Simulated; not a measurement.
**Sensitivity of the gradients in SrHfO3 to the input**

Cell: a computed structure from the Materials Project (it need not be an observed phase).

```cif
data_SrHfO3
_symmetry_space_group_name_H-M 'Cmcm'
_symmetry_Int_Tables_number 63
_cell_length_a 8.1114
_cell_length_b 8.2005
_cell_length_c 8.1593
_cell_angle_alpha 90.000
_cell_angle_beta 90.000
_cell_angle_gamma 90.000
loop_
_atom_site_label
_atom_site_type_symbol
_atom_site_symmetry_multiplicity
_atom_site_Wyckoff_symbol
_atom_site_fract_x
_atom_site_fract_y
_atom_site_fract_z
Sr1 Sr 4 c 0.5000 0.5095 0.7500
Sr3 Sr 4 c 0.5000 0.0066 0.7500
Hf Hf 8 d 0.2500 0.7500 0.0000
O9 O 8 g 0.7071 0.7466 0.7500
O13 O 8 f 0.5000 0.2810 0.5419
O17 O 8 e 0.2830 0.0000 0.0000
```

One atom of each set is listed; the run and its k-mesh use a cell of 20 atoms with edges of 5.77, 5.77, 8.16 Å.

Reference run. Method: Kohn–Sham DFT, PBE, plane waves and PAW, scalar-relativistic, 420 eV cutoff, Γ-centred 4×4×3 k-points, Fermi–Dirac smearing 0.02 eV.

Task: The input is changed as follows: `scf.algorithm`: not typed → density_mixing; `kpoints.mp_grid.grid`: [4, 4, 3] → [1, 1, 1]; `scf.occupations.width`: 0.02 → not typed; `scf.occupations.method`: fermi_dirac → tetrahedron. What happens to V_zz (10²¹ V/m²) and η?

Result: 

```tsv
site	V_zz reference	η reference	V_zz changed	η changed
Sr1	-7.98	0.53	-10.43	0.42
Sr3	-1.77	0.97	3.46	0.12
Hf	-1.43	0.03	-5.11	0.44
O9	0.78	0.72	0.55	0.62
O13	1.06	0.08	2.85	0.38
O17	-0.97	0.32	3.16	0.07
```

The largest change of V_zz along a kept axis is on Sr3, from -1.77 to 3.46. In per cent, |V_zz| changes by +31 on Sr, -29 to +168 on O (all sites that start above 0.5, bar those whose gradient vanishes or changes sign or whose main axis turns by over 40°). Where |V_zz| stays above 0.1 and the axes keep their order, η moves most on O13, from 0.08 to 0.38. On Sr1, Sr3 V_xx and V_yy change places (or their axes turn by over 50°), so the two values of η hide a larger change. V_zz changes sign on Sr3 (same axis). On Hf, O17 the largest principal value lies along another axis in the second run, so the two V_zz can't be compared directly. At these positions the changed run has forces up to 1.2 eV/Å, so its atoms aren't at their own equilibrium. Its pressure is 11 GPa, against 6 GPa in the reference run. SCF iterations: 7 and 9. New warnings: tetrahedra set aside. In the changed run the k-mesh is coarser than the standard one, so its values aren't converged ones.

On the reference run: At this cell the PBE pressure is 6 GPa, so with PBE the cell would grow if it were relaxed. The entry's cell may itself be off. Without spin–orbit coupling the gradients at and beside Hf can be off by some per cent, at some sites by more.

Cost: of two timed runs behind this (inputs of 20 atoms), the shorter took 7.5 s of wall time and the longer 50 s, on one thread of Arm Neoverse V2. Launch command: `dft run input.yaml --threads 1 --pin off --max-ram 3072MiB --backend cpu --events-out ev --progress --plain --runs-dir out`. The hosts were shared, so the times are rough. The program was a development build.
